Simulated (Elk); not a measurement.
# Band table of TePb, speed of light × 1.5

```
CELL_PARAMETERS angstrom
0.00000 3.23100 3.23100
3.23100 0.00000 3.23100
3.23100 3.23100 0.00000
ATOMIC_POSITIONS crystal
Te 0.50000 0.50000 0.50000
Pb 0.00000 0.00000 0.00000
```

The cell is entry 1538618 of the Crystallography Open Database, unrelaxed.

Level of theory: DFT with PBE, scalar-relativistic, in Elk 11.2.3 (with local patches); a Γ-centred 9×9×9 k mesh, Fermi–Dirac smearing of 0.054 eV, R·Kmax = 7.5, lmax = 8, sphere radii Te 2.79, Pb 3.00 bohr, no spin polarisation. all-electron APW+lo with Dirac cores.

This run: speed of light scaled by 1.5.

The speed of light is scaled for the sake of the experiment; factors under 1 make relativity stronger than in nature.

Spin–orbit coupling is left out of the bands (the Dirac cores keep it), which matters for the heavy atoms. Elk's basis wasn't converged run by run.

Path points, in fractions of the reciprocal vectors: Γ (0.000, 0.000, 0.000), X (0.500, 0.000, 0.500), U (0.625, 0.250, 0.625), K (0.375, 0.375, 0.750), L (0.500, 0.500, 0.500), W (0.500, 0.250, 0.750). The distance column jumps between branches of the path. Levels in eV from the Fermi level; bands 6 to 21, counted from the lowest band of the run. The gap is under 0.03 eV.

```
# k(1/Å) point b6 b7 b8 b9 b10 b11 b12 b13 b14 b15 b16 b17 b18 b19 b20 b21
0.000 Γ -19.27 -19.27 -19.26 -19.26 -19.26 -12.28 -4.54 -2.32 -2.32 -2.32 3.26 3.26 3.26 4.61 4.61 4.61
0.139 - -19.27 -19.27 -19.26 -19.26 -19.26 -12.22 -4.87 -2.41 -2.41 -1.85 2.42 3.24 3.24 4.27 4.92 4.92
0.278 - -19.28 -19.27 -19.26 -19.26 -19.26 -12.05 -5.47 -2.66 -2.66 -1.04 1.14 3.30 3.30 3.68 5.70 5.70
0.417 - -19.28 -19.26 -19.26 -19.25 -19.25 -11.78 -6.00 -2.98 -2.98 -1.43 1.28 3.14 3.51 3.51 6.78 6.78
0.556 - -19.29 -19.27 -19.26 -19.25 -19.25 -11.43 -6.38 -3.30 -3.30 -2.74 2.61 2.71 3.84 3.84 7.65 8.06
0.695 - -19.30 -19.27 -19.26 -19.25 -19.25 -11.05 -6.56 -4.01 -3.56 -3.56 2.39 4.09 4.23 4.23 8.13 9.00
0.833 - -19.31 -19.27 -19.26 -19.24 -19.24 -10.74 -6.52 -5.02 -3.73 -3.73 2.20 4.56 4.56 5.37 8.64 9.78
0.972 X -19.31 -19.27 -19.26 -19.24 -19.24 -10.62 -6.38 -5.50 -3.79 -3.79 2.14 4.69 4.69 5.93 8.92 10.48
1.087 - -19.31 -19.27 -19.26 -19.24 -19.24 -10.61 -6.56 -5.45 -3.73 -3.62 2.29 4.39 4.51 5.82 9.30 9.67
1.202 - -19.30 -19.27 -19.26 -19.24 -19.24 -10.58 -6.94 -5.33 -3.56 -3.22 2.68 3.70 4.12 5.52 8.82 8.88
1.316 U -19.30 -19.27 -19.26 -19.25 -19.24 -10.58 -7.34 -5.12 -3.30 -2.73 2.81 2.89 4.16 5.09 8.02 8.05
1.912 K -19.30 -19.27 -19.26 -19.25 -19.24 -10.58 -7.34 -5.12 -3.30 -2.73 2.81 2.89 4.16 5.09 8.02 8.05
2.040 - -19.29 -19.27 -19.26 -19.25 -19.25 -10.66 -7.62 -4.79 -2.89 -2.13 2.00 2.23 4.55 5.20 7.18 7.23
2.169 - -19.29 -19.28 -19.25 -19.25 -19.25 -10.87 -7.61 -4.39 -2.41 -1.50 1.25 1.52 4.04 6.41 6.52 6.65
2.298 - -19.28 -19.28 -19.26 -19.25 -19.25 -11.20 -7.32 -3.93 -1.97 -0.84 0.75 0.86 3.60 5.73 5.93 8.03
2.427 - -19.28 -19.28 -19.26 -19.25 -19.25 -11.54 -6.83 -3.46 -1.78 -0.43 0.56 0.74 3.30 5.17 5.45 7.74
2.556 - -19.28 -19.27 -19.26 -19.26 -19.26 -11.85 -6.19 -3.01 -1.89 -0.82 1.14 1.24 3.16 4.75 5.08 6.50
2.685 - -19.27 -19.27 -19.26 -19.26 -19.26 -12.08 -5.50 -2.64 -2.10 -1.44 2.01 2.04 3.16 4.52 4.82 5.51
2.814 - -19.27 -19.27 -19.26 -19.26 -19.26 -12.23 -4.85 -2.40 -2.26 -2.03 2.85 2.85 3.23 4.52 4.67 4.87
2.943 Γ -19.27 -19.27 -19.26 -19.26 -19.26 -12.28 -4.54 -2.32 -2.32 -2.32 3.26 3.26 3.26 4.61 4.61 4.61
3.083 - -19.27 -19.27 -19.26 -19.26 -19.26 -12.22 -4.91 -2.31 -2.31 -2.03 2.91 2.93 2.93 4.57 4.76 4.76
3.224 - -19.27 -19.27 -19.26 -19.26 -19.26 -12.05 -5.68 -2.26 -2.26 -1.50 2.22 2.24 2.24 4.60 5.15 5.15
3.364 - -19.27 -19.27 -19.26 -19.25 -19.25 -11.77 -6.54 -2.18 -2.18 -1.03 1.51 1.53 1.53 4.94 5.76 5.76
3.504 - -19.28 -19.28 -19.26 -19.25 -19.25 -11.43 -7.34 -2.07 -2.07 -0.65 0.90 0.92 0.92 5.62 6.57 6.57
3.645 - -19.28 -19.28 -19.26 -19.25 -19.25 -11.10 -7.97 -1.97 -1.97 -0.34 0.40 0.50 0.50 6.59 7.56 7.56
3.785 L -19.28 -19.28 -19.26 -19.25 -19.25 -10.95 -8.22 -1.92 -1.92 -0.02 0.01 0.35 0.35 7.39 8.35 8.35
3.899 - -19.28 -19.28 -19.26 -19.25 -19.25 -10.93 -8.18 -2.33 -2.09 -0.64 0.20 0.67 1.24 6.96 7.83 8.47
4.014 - -19.28 -19.28 -19.26 -19.25 -19.25 -10.86 -8.05 -3.06 -2.65 -1.00 0.34 1.62 2.34 6.31 6.98 8.66
4.129 - -19.29 -19.27 -19.26 -19.25 -19.25 -10.75 -7.86 -3.75 -3.39 -1.07 0.49 2.69 3.37 5.79 6.27 8.98
4.243 - -19.29 -19.27 -19.26 -19.25 -19.24 -10.64 -7.62 -4.30 -4.08 -1.04 0.66 3.64 4.06 5.61 5.82 9.45
4.358 - -19.29 -19.27 -19.26 -19.25 -19.24 -10.55 -7.40 -4.66 -4.59 -1.01 0.80 4.14 4.23 5.83 5.83 10.10
4.472 W -19.30 -19.27 -19.26 -19.26 -19.24 -10.52 -7.30 -4.78 -4.78 -0.99 0.86 4.22 4.22 5.99 5.99 10.21
4.594 - -19.30 -19.27 -19.26 -19.25 -19.24 -10.54 -7.19 -5.08 -4.45 -1.65 1.61 3.47 4.92 5.39 6.84 10.04
4.716 - -19.30 -19.27 -19.26 -19.24 -19.24 -10.57 -6.92 -5.31 -4.13 -2.64 2.79 2.90 4.99 5.46 7.95 9.73
4.837 - -19.31 -19.27 -19.26 -19.24 -19.24 -10.60 -6.57 -5.45 -3.88 -3.45 2.31 4.11 4.77 5.81 9.25 9.27
4.959 X -19.31 -19.27 -19.26 -19.24 -19.24 -10.62 -6.38 -5.50 -3.79 -3.79 2.14 4.69 4.69 5.93 8.92 10.48
```

Run time: the Elk run behind this (2 atoms in its input) needed 19 s on one thread of AMD EPYC 9B45 (Zen 5). The command was `OMP_NUM_THREADS=1 elk`. The host was shared with other jobs, which can slow a run.
